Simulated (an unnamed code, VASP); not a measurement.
# BeH2O2 (Behoite) in VASP and in the unnamed code

The input INCAR:

```
SYSTEM = BeH2O2
PREC = Accurate
ENCUT = 520
EDIFF = 1E-8
ISMEAR = -1
SIGMA = 0.02
LREAL = Auto
LASPH = .True.
NELM = 100
ALGO = Fast
ISIF = 2
LWAVE = .False.
LCHARG = .False.
GGA = PE
LEFG = .True.
NBANDS = 48
```

The input KPOINTS:

```
Automatic mesh
0
Gamma
  5 5 3
  0 0 0
```

File POSCAR:

```
BeH2O2
1.0
    4.5300000000      0.0000000000      0.0000000000
    0.0000000000      4.6210000000      0.0000000000
    0.0000000000      0.0000000000      7.0480000000
Be H O
4 8 8
Direct
    0.0304000000      0.7087000000      0.6268000000
    0.4696000000      0.2913000000      0.1268000000
    0.5304000000      0.7913000000      0.3732000000
    0.9696000000      0.2087000000      0.8732000000
    0.3200000000      0.0600000000      0.5520000000
    0.1800000000      0.9400000000      0.0520000000
    0.8200000000      0.4400000000      0.4480000000
    0.6800000000      0.5600000000      0.9480000000
    0.3200000000      0.4400000000      0.7800000000
    0.1800000000      0.5600000000      0.2800000000
    0.8200000000      0.0600000000      0.2200000000
    0.6800000000      0.9400000000      0.7200000000
    0.1921000000      0.1067000000      0.0428000000
    0.3079000000      0.8933000000      0.5428000000
    0.6921000000      0.3933000000      0.9572000000
    0.8079000000      0.6067000000      0.4572000000
    0.1569000000      0.4214000000      0.7313000000
    0.3431000000      0.5786000000      0.2313000000
    0.6569000000      0.0786000000      0.2687000000
    0.8431000000      0.9214000000      0.7687000000
```

Input for the unnamed code:

```yaml
crystal:
  lattice:
    - [4.53, 0.0, 0.0]
    - [0.0, 4.621, 0.0]
    - [0.0, 0.0, 7.048]
  atoms:
    - { symbol: Be, position: [0.0304, 0.7087, 0.6268] }
    - { symbol: Be, position: [0.4696, 0.2913, 0.1268] }
    - { symbol: Be, position: [0.5304, 0.7913, 0.3732] }
    - { symbol: Be, position: [0.9696, 0.2087, 0.8732] }
    - { symbol: H, position: [0.32, 0.06, 0.552] }
    - { symbol: H, position: [0.18, 0.94, 0.052] }
    - { symbol: H, position: [0.82, 0.44, 0.448] }
    - { symbol: H, position: [0.68, 0.56, 0.948] }
    - { symbol: H, position: [0.32, 0.44, 0.78] }
    - { symbol: H, position: [0.18, 0.56, 0.28] }
    - { symbol: H, position: [0.82, 0.06, 0.22] }
    - { symbol: H, position: [0.68, 0.94, 0.72] }
    - { symbol: O, position: [0.1921, 0.1067, 0.0428] }
    - { symbol: O, position: [0.3079, 0.8933, 0.5428] }
    - { symbol: O, position: [0.6921, 0.3933, 0.9572] }
    - { symbol: O, position: [0.8079, 0.6067, 0.4572] }
    - { symbol: O, position: [0.1569, 0.4214, 0.7313] }
    - { symbol: O, position: [0.3431, 0.5786, 0.2313] }
    - { symbol: O, position: [0.6569, 0.0786, 0.2687] }
    - { symbol: O, position: [0.8431, 0.9214, 0.7687] }
kpoints:
  mp_grid: { grid: [5, 5, 3] }
scf:
  occupations: { method: fermi_dirac, width: 0.02 }
hamiltonian:
  xc: pbe
  pseudopotentials: { kind: paw }
output:
  forces: true
  stress: true
  populations: true
  efg:
    quadrupole_moments_barn: { Be: 0.05288, H: 0.00285783, O: -0.02558 }
    contact_densities: true
  write_density: true
  write_potential: true
  elf: true
  volumetric_format: npy
```

Alike in both runs: task electric field gradients; functional PBE; k mesh 5 × 5 × 3; occupations fermi-dirac, width 0.02 eV; no spin polarisation.

|  | VASP | unnamed code |
| --- | --- | --- |
| version | VASP 6.6.1 | unnamed code |
| potentials or method | VASP PAW PBE potentials, release 64 (Be, H, O) | plane-wave PAW, scalar-relativistic |
| plane-wave cutoff (eV) | 520 | 420 |
| valence electrons in the cell | 64 | 64 |

```csv
,VASP,unnamed code,unnamed code less VASP
gap on the k mesh at the Fermi level (eV),6.06,6.07,+0.012
rms of the force components (eV/Å),9.226,8.391,-0.8347
Vzz of the field gradient on the site that differs most (V/Å²),75.4,78.7,+3.33
```

Atom by atom the forces differ by 0.836 eV/Å (rms over components). With one functional, cell and mesh, what is left measures potentials, basis and numerics.

Caveats: an odd mesh through Γ misses points on the zone boundary, where band edges often lie; forces of over 1 eV/Å show positions far from the minimum, so gaps and moduli don't describe the material at rest. As with any semilocal functional, this PBE gap is likely too small.

How long it took:

|  | VASP | unnamed code |
| --- | --- | --- |
| wall time | not given | 14 s |
| run on | 1 core | 1 thread |
| processor | Intel Xeon Platinum 8175M (Skylake/Cascade Lake) | Intel Xeon Platinum 8488C (Sapphire Rapids) |
| launch command | `mpirun -np 1 vasp_std > vasp.out` | `dft run input.yaml --threads 1 --pin off --max-ram 2560MiB --backend cpu --events-out ev --progress --plain --runs-dir out` |

Each run was timed once on a shared host, so it is rough. A run may also have computed things that aren't shown. The unnamed code was a development build.
